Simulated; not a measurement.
## Tuning one run: PBE, all-electron LAPW, a 1×1×2 supercell of La2Bi (I4/mmm), atoms displaced at random by about 0.04 Å along each cell vector, on 1 × H100

Program: an electronic-structure code. No other job shared the machine, and each run was timed once from launch to exit. Hardware: a node with eight NVIDIA H100 80GB cards and 96 AMD EPYC 7R13 cores. Times and memory are rounded to two significant figures, and ratios are formed from the unrounded values. A row is a single run, so small differences between rows aren't established. Precision is the program's default, which can work at lower precision in parts of a run. Card memory is the largest of readings taken every 0.4 s, so short peaks can be missed, and it isn't given for runs under about 3 s. It shows what a run took, which needn't be the least that it can run in: the program holds more work at once where threads and free memory allow.

Commands are shown without the flags for output files and display.

- atoms: 12
- electrons in bands: 380
- cell volume: 414.1 Å³
- cutoff (chosen by the program): 183 eV
- k mesh: 4×4×3
- k points solved: 26
- symmetry operations used (translations within a supercell counted): 1
- plane waves at Γ: 2345
- dense FFT grid: 30×48×30
- bands at the start: 228
- spin: none
- first density: superposed atoms

The input file:

```yaml
crystal:
  lattice:
    - [-2.350039, 2.350039, 9.373930]
    - [2.350039, -2.350039, 9.373930]
    - [4.700078, 4.700078, -18.747860]
  atoms:
    - { symbol: La, position: [0.005063, 0.504391, 0.247329] }
    - { symbol: La, position: [0.500010, -0.000269, 0.251006] }
    - { symbol: La, position: [0.680571, 0.679302, -0.001489] }
    - { symbol: La, position: [0.320732, 0.326123, -0.000184] }
    - { symbol: Bi, position: [0.862477, 0.852002, -0.003466] }
    - { symbol: Bi, position: [0.139369, 0.135391, 0.001847] }
    - { symbol: La, position: [0.004879, 0.496853, 0.750454] }
    - { symbol: La, position: [0.498511, 0.000398, 0.748739] }
    - { symbol: La, position: [0.676952, 0.684453, 0.501457] }
    - { symbol: La, position: [0.326953, 0.317557, 0.500940] }
    - { symbol: Bi, position: [0.858747, 0.861895, 0.499514] }
    - { symbol: Bi, position: [0.137914, 0.134413, 0.497806] }
kpoints:
  mp_grid: { grid: [4, 4, 3] }
hamiltonian:
  xc: pbe
  pseudopotentials: { kind: all_electron, lapw: {} }
scf:
  occupations: { method: gaussian, width: 0.1 }
output: { eigenvalues: true }
```

Base command:

```bash
dft run input.yaml --backend cuda --devices 1
```

Each row changes one flag of the command or one key of the input.

```
                  change  wall time  against the base  SCF clock  outside it  SCF clock against the base  bands at the start  SCF iterations  Hamiltonian applications  residual at close of the first SCF (eV)  CPU time  host memory (GiB)  fullest card (GiB)
                    none       14 s               1.0       11 s       2.3 s                         1.0                 228              15                    330395                                     5e-8   3.7 min                4.0                  37
        none (run again)       14 s              0.99       11 s       2.2 s                        0.99                 228              15                    330395                                     5e-8   3.7 min                4.0                  38
scf.mixing: { ndim: 16 }       14 s               1.0       12 s       2.2 s                         1.1                 228              16                    349737                                     8e-9   3.9 min                4.0                  37
```

The SCF clock is the program's own. It runs from the start of the first SCF loop to the final result and holds forces, stress, later SCFs and response steps. Outside it lie start-up, exit and the set-up ahead of the first loop, which depends on the cell and the method.

LAPW's cutoff and plane waves are those at the start; the program can enlarge the basis.

Iterations aren't equal work: a pass can take more eigensolver sweeps or be solved again. The count of Hamiltonian applications to a band shows the eigensolver's work better.

The repeat differs from the base by about 1 %; one repeat gives only a first idea of the noise.

Problem. What does the change «scf.n_extra_bands: 32» do to the time?

Solution. The run took 13 s, about 2 % less than the base (a difference of about the size of that between the base and its repeat), in 15 SCF iterations against 15. It starts with 222 bands, against 228. It counts 324915 Hamiltonian applications, against 330395. Of the wall time 11 s is on the SCF clock and 2.3 s outside. On the SCF clock alone it is 0.98 times the base (11 s against 11 s).
